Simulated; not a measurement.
The system is MgZnO2.

```
CELL_PARAMETERS angstrom
1.52181 0.87862 4.94647
-1.52181 0.87862 4.94647
0.00000 -1.75724 4.94647
ATOMIC_POSITIONS crystal
Zn 0.50000 0.50000 0.50000
Mg 0.00000 0.00000 0.00000
O 0.74709 0.74709 0.74709
O 0.25291 0.25291 0.25291
```

The cell comes from a database or a generator and needn't be the stable form of this composition.

Base run:

* Program: an electronic-structure code
* Functional: PBE0
* Potentials or basis: built-in PAW
* Cutoff: 420 eV (not typed: the program's choice for these potentials)
* k mesh: 8 × 8 × 8
* Occupations: fermi-dirac, width 0.05 eV
* Spin: no spin polarisation

Its results: band gap on the k mesh 4.84 eV, indirect (least direct gap 5.21 eV); pressure -6.9 GPa; largest force 0.217 eV/Å.

Q: The run is repeated on the same cell with these changes: functional from PBE0 to HSE06. What comes out?

A: Band gap on the k mesh 4.13 eV, indirect (least direct gap 4.49 eV); pressure -6.8 GPa; largest force 0.207 eV/Å.

Caveats: the PAW data sets come from PBE, with cores solved anew for the run's functional, which leaves a small shift of forces and pressure; the thresholds are loose for stress.

Wall-clock times with 4 atoms in the input: HSE06 band structure, 2.4 min; PBE0 band structure, 2.8 min. They ran on one NVIDIA H100 GPU, with 2 threads of AMD EPYC 7R13 (Zen 3). This isn't a like-for-like benchmark. The hosts were shared, so the times are rough. The program was a development build.
